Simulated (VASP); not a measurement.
# In2Pt (Fm-3m) in VASP: further runs

Runs on In2Pt. Level: PBE. Tasks: single point, relaxation of cell and atoms.

Program: VASP 6.6.1. These are calculated values, not measurements. Logs are shortened: lines on timing, memory, paths and dates and some standing lists are left out, and cuts for length are marked.

## (1) Starting point

It takes space group Fm-3m (No. 225, cubic). The conventional cell has a = 6.477 Å, b = 6.477 Å, c = 6.477 Å, α = 90.00°, β = 90.00°, γ = 90.00°. Pt (site symmetry m-3m) has 8 In at 2.80 Å as nearest neighbours. In (site symmetry -43m) has 4 Pt at 2.80 Å as nearest neighbours.

## (2) Single point, PBE

File INCAR:

```
  ALGO = Normal
  EDIFF = 1E-6
  ENCUT = 520
  GGA = PE
  ISIF = 2
  ISMEAR = -1
  LASPH = True
  LCHARG = False
  LREAL = False
  LWAVE = False
  NBANDS = 25
  NELM = 100
  PREC = Accurate
  SIGMA = 0.1
```

File KPOINTS:

```
k-points
0
Gamma
  9 9 9
```

File POSCAR:

```
In2Pt
1.0
    0.0000000000      3.2384553436      3.2384553436
    3.2384553436      0.0000000000      3.2384553436
    3.2384553436      3.2384553436      0.0000000000
Pt In
1 2
Direct
    0.0000000000      0.0000000000      0.0000000000
    0.2500000000      0.2500000000      0.2500000000
    0.7500000000      0.7500000000      0.7500000000
```

Potentials or basis: VASP PAW PBE potentials, release 64 (Pt, In_d).

Command:

```
cat potpaw_PBE.64/Pt/POTCAR potpaw_PBE.64/In_d/POTCAR > POTCAR
mpirun -np 1 vasp_std > vasp.out
```

OUTCAR:

```text
EDIFF = 1E-6
   ENCUT = 520
   GGA = PE
   ISIF = 2
   ISMEAR = -1
   LASPH = True
   LREAL = False
   NELM = 100
   PREC = Accurate

 ion  position               nearest neighbor table
   1  0.000  0.000  0.000-   3 2.80   3 2.80   3 2.80   2 2.80   3 2.80   2 2.80   2 2.80   2 2.80

   2  0.250  0.250  0.250-   1 2.80   1 2.80   1 2.80   1 2.80   3 3.24   3 3.24   3 3.24   3 3.24
                             3 3.24   3 3.24
   3  0.750  0.750  0.750-   1 2.80   1 2.80   1 2.80   1 2.80   2 3.24   2 3.24   2 3.24   2 3.24
                             2 3.24   2 3.24

  LATTYP: Found a face centered cubic cell.
 ALAT       =     6.4769106872

  Lattice vectors:

 A1 = (   0.0000000000,   3.2384553436,   3.2384553436)
 A2 = (   3.2384553436,   0.0000000000,   3.2384553436)
 A3 = (   3.2384553436,   3.2384553436,   0.0000000000)

Analysis of symmetry for initial positions (statically):
=====================================================================
 Subroutine PRICEL returns:
 Original cell was already a primitive cell.

 Routine SETGRP: Setting up the symmetry group for a
 face centered cubic supercell.

 Subroutine GETGRP returns: Found 48 space group operations
 (whereof 48 operations were pure point group operations)
 out of a pool of 48 trial point group operations.

The static configuration has the point symmetry O_h .

Analysis of symmetry for dynamics (positions and initial velocities):
=====================================================================
 Subroutine PRICEL returns:
 Original cell was already a primitive cell.

 Routine SETGRP: Setting up the symmetry group for a
 face centered cubic supercell.

 Subroutine GETGRP returns: Found 48 space group operations
 (whereof 48 operations were pure point group operations)
 out of a pool of 48 trial point group operations.

The dynamic configuration has the point symmetry O_h .

 Subroutine INISYM returns: Found 48 space group operations
 (whereof 48 operations are pure point group operations),
 and found     1 'primitive' translations

----------------------------------------------------------------------------------------

                                     Primitive cell

  volume of cell :      67.9272

  direct lattice vectors                    reciprocal lattice vectors
     0.000000000  3.238455344  3.238455344    -0.154394595  0.154394595  0.154394595
     3.238455344  0.000000000  3.238455344     0.154394595 -0.154394595  0.154394595
     3.238455344  3.238455344  0.000000000     0.154394595  0.154394595 -0.154394595

  length of vectors
     4.579867468  4.579867468  4.579867468     0.267419282  0.267419282  0.267419282

  position of ions in fractional coordinates (direct lattice)
     0.000000000  0.000000000  0.000000000
     0.250000000  0.250000000  0.250000000
     0.750000000  0.750000000  0.750000000

  ion indices of the primitive-cell ions
   primitive index   ion index
                 1           1
                 2           2
                 3           3

----------------------------------------------------------------------------------------

 KPOINTS: k-points

Automatic generation of k-mesh.
 Grid dimensions read from file:
 generate k-points for:    9    9    9

 Generating k-lattice:

  Cartesian coordinates                     Fractional coordinates (reciprocal lattice)
    -0.017154955  0.017154955  0.017154955     0.111111111  0.000000000  0.000000000
     0.017154955 -0.017154955  0.017154955     0.000000000  0.111111111  0.000000000
     0.017154955  0.017154955 -0.017154955     0.000000000  0.000000000  0.111111111

  Length of vectors
     0.029713254  0.029713254  0.029713254

  Shift w.r.t. Gamma in fractional coordinates (k-lattice)
     0.000000000  0.000000000  0.000000000

 Subroutine IBZKPT returns following result:
 ===========================================

 Found     35 irreducible k-points:

 Following reciprocal coordinates:
            Coordinates               Weight
  0.000000  0.000000  0.000000      1.000000
  0.111111  0.000000  0.000000      8.000000
  0.222222  0.000000  0.000000      8.000000
  0.333333  0.000000  0.000000      8.000000
  0.444444  0.000000  0.000000      8.000000
  0.111111  0.111111  0.000000      6.000000
[... 16 lines left out ...]
 -0.333333  0.333333  0.000000     12.000000
  0.444444  0.444444  0.000000      6.000000
 [... further k-points ...]
   k-points           NKPTS =     35   k-points in BZ     NKDIM =     35   number of bands    NBANDS=     25
   number of dos      NEDOS =    301   number of ions     NIONS =      3
   total plane-waves  NPLWV =  46656
   dimension x,y,z NGX =    36 NGY =   36 NGZ =   36
   dimension x,y,z NGXF=    72 NGYF=   72 NGZF=   72
   ions per type =               1   2
   NGX,Y,Z   is equivalent  to a cutoff of  13.07, 13.07, 13.07 a.u.
   NGXF,Y,Z  is equivalent  to a cutoff of  26.14, 26.14, 26.14 a.u.
 SYSTEM =  unknown system
   PREC   = accura    normal or accurate (medium, high low for compatibility)
   ISTART =      0    job   : 0-new  1-cont  2-samecut
   ICHARG =      2    charge: 1-file 2-atom 10-const
   ISPIN  =      1    spin polarized calculation?
   LNONCOLLINEAR =      F non collinear calculations
   LSORBIT =      F    spin-orbit coupling
   LASPH  =      T    aspherical Exc in radial PAW
   ENCUT  =  520.0 eV  38.22 Ry    6.18 a.u.   8.52  8.52  8.52*2*pi/ulx,y,z
   NELM   =    100;   NELMIN=  2; NELMDL= -5     # of ELM steps
   EDIFF  = 0.1E-05   stopping-criterion for ELM
   LREAL  =      F    real-space projection
   EDIFFG = 0.1E-04   stopping-criterion for IOM
   NSW    =      0    number of steps for IOM
   IBRION =     -1    ionic relax: 0-MD 1-quasi-New 2-CG
   NFREE  =      0    steps in history (QN), initial steepest desc. (CG)
   ISIF   =      2    stress and relaxation
   ISYM   =      2    0-nonsym 1-usesym 2-fastsym
   POTIM  = 0.5000    time-step for ionic-motion
   TEBEG  =    0.0;   TEEND  =   0.0 temperature during run
   PSTRESS=    0.0 pullay stress
   NELECT =      36.0000    total number of electrons
   NUPDOWN=      -1.0000    fix difference up-down
   EMIN   =  10.00;   EMAX   =-10.00  energy-range for DOS
   EFERMI =   0.00;   METHOD = LEGACY
   ISMEAR =    -1;   SIGMA  =   0.10  broadening in eV -4-tet -1-fermi 0-gaus
   EFERMI_NEDOS =   21; number of points for ismear=-14 and -15
   IALGO  =     38    algorithm
   IMIX   =      4    mixing-type and parameters
     AMIX     =   0.40;   BMIX     =  1.00
     AMIX_MAG =   1.60;   BMIX_MAG =  1.00
  volume/ion in A,a.u.               =      22.64       152.80
  Fermi-wavevector in a.u.,A,eV,Ry     =   1.324833  2.503571 23.880702  1.755182
  Thomas-Fermi vector in A             =   2.454338
   LORBIT       =      0    0 simple, 1 ext, 2 COOP (PROOUT), +10 PAW based schemes
   GGA     = PE    functional components
[... 5 lines left out ...]
 non-spin polarized calculation
  energy-cutoff  :      520.00
  volume of cell :       67.93
 maximum number of plane-waves:      1853
 NGX is ok and might be reduce to    36
   NGX = 17   NGY = 17   NGZ = 17

 number of electron      35.9999986 magnetization

 Free energy of the ion-electron system (eV)
  ---------------------------------------------------
  ext. energy  EPLUGINS =         0.00000000
  ---------------------------------------------------
  free energy    TOTEN  =       -12.66526424 eV

  energy without entropy =      -12.62979087  energy(sigma->0) =      -12.64752756

 E-fermi :   7.9715     XC(G=0): -10.8002

 val. band max:        7.8968823891   @ k =   0.4444   0.3333   0.1111
 cond. band min:       7.9846938479   @ k =  -0.3333   0.3333   0.0000
 fundamental gap:      0.0878114589
 Fermi energy:         7.9714853902

 k-point     1 :       0.0000    0.0000    0.0000
  band No.  band energies     occupation
      1      -6.7666      2.00000
      2      -6.7666      2.00000
      3      -6.6044      2.00000
      4      -6.6044      2.00000
      5      -6.6044      2.00000
      6      -6.3232      2.00000
[... 17 lines left out ...]
     24      13.3802      0.00000
     25      13.8798      0.00000

 k-point     2 :       0.1111    0.0000    0.0000
  band No.  band energies     occupation
      1      -6.7478      2.00000
      2      -6.7478      2.00000
      3      -6.6041      2.00000
      4      -6.5955      2.00000
      5      -6.5955      2.00000
      6      -6.3309      2.00000
[... 17 lines left out ...]
     24      13.4981      0.00000
     25      14.0829      0.00000

 k-point     3 :       0.2222    0.0000    0.0000
  band No.  band energies     occupation
      1      -6.6939      2.00000
      2      -6.6939      2.00000
      3      -6.5962      2.00000
      4      -6.5700      2.00000
      5      -6.5700      2.00000
      6      -6.3533      2.00000
[... 17 lines left out ...]
     24      13.9123      0.00000
     25      15.0099      0.00000

 k-point     4 :       0.3333    0.0000    0.0000
  band No.  band energies     occupation
      1      -6.6115      2.00000
      2      -6.6115      2.00000
      3      -6.5704      2.00000
      4      -6.5312      2.00000
      5      -6.5312      2.00000
      6      -6.3889      2.00000
[... 17 lines left out ...]
     24      15.1606      0.00000
     25      16.2392      0.00000
[... 477 lines left out ...]
 k-point    22 :      -0.4444    0.3333    0.0000
  band No.  band energies     occupation
      1      -6.6571      2.00000
      2      -6.6376      2.00000
      3      -6.5755      2.00000
      4      -6.4719      2.00000
      5      -6.4552      2.00000
      6      -6.4458      2.00000
[... 17 lines left out ...]
     24      16.9822      0.00000
     25      17.9252      0.00000

 k-point    23 :      -0.3333    0.3333    0.0000
  band No.  band energies     occupation
      1      -6.6117      2.00000
      2      -6.5852      2.00000
      3      -6.5829      2.00000
      4      -6.5119      2.00000
      5      -6.4809      2.00000
      6      -6.4238      2.00000
[... 17 lines left out ...]
     24      15.9297      0.00000
     25      17.2184      0.00000

 k-point    24 :       0.4444    0.4444    0.0000
  band No.  band energies     occupation
      1      -6.7172      2.00000
      2      -6.6888      2.00000
      3      -6.5581      2.00000
      4      -6.4644      2.00000
      5      -6.4644      2.00000
      6      -6.4323      2.00000
[... 17 lines left out ...]
     24      18.1045      0.00000
     25      18.9553      0.00000

 [... further k-points ...]

------------------------ aborting loop because EDIFF is reached ----------------------------------------

  FORCE on cell =-STRESS in cart. coord.  units (eV):
  Direction    XX          YY          ZZ          XY          YZ          ZX
  --------------------------------------------------------------------------------------
  -------------------------------------------------------------------------------------
  Total       -0.0179550     -0.0179550     -0.0179550      0.0000000     -0.0000000     -0.0000000
  in kB       -0.4234985     -0.4234985     -0.4234985      0.0000000     -0.0000000     -0.0000000
  external PRESSURE =      -0.4234985 kB  Pullay stress =       0.0000000 kB

 VOLUME and BASIS-vectors are now :
 -----------------------------------------------------------------------------
  energy-cutoff  :      520.00
  volume of cell :       67.93
      direct lattice vectors                 reciprocal lattice vectors
     0.000000000  3.238455344  3.238455344    -0.154394595  0.154394595  0.154394595
     3.238455344  0.000000000  3.238455344     0.154394595 -0.154394595  0.154394595
     3.238455344  3.238455344  0.000000000     0.154394595  0.154394595 -0.154394595

 POSITION                                       TOTAL-FORCE (eV/Angst)
 -----------------------------------------------------------------------------------
      0.00000      0.00000      0.00000         0.000000     -0.000000     -0.000000
      1.61923      1.61923      1.61923         0.000000      0.000000     -0.000000
      4.85768      4.85768      4.85768        -0.000000     -0.000000      0.000000
 -----------------------------------------------------------------------------------
    total drift:                                0.000000      0.000000      0.000000

  FREE ENERGIE OF THE ION-ELECTRON SYSTEM (eV)
  ---------------------------------------------------
  free  energy   TOTEN  =       -12.6652642371 eV

  energy  without entropy=      -12.6297908740  energy(sigma->0) =      -12.64752756
```

Run time: 24 s. Hardware: 1 thread of Intel Xeon 6975P-C (Granite Rapids), shared host; peak memory 0.22 GiB.

Results:

```
Free energy            : -12.6653 eV
Pressure               : 0.0 GPa
Band gap on the k mesh : none (metal or under the smearing width)
```

Levels at points of the mesh, in eV from the Fermi level:
| k point | band 16 | band 17 | band 18 | band 19 | band 20 | band 21 |
| --- | --- | --- | --- | --- | --- | --- |
| (0.00, 0.00, 0.00) | -2.77 | 0.67 | 4.18 | 4.18 | 4.18 | 4.53 |

The run has no spin-orbit coupling, so splittings on Pt are missing.

(Continued in part 2 of 2.)
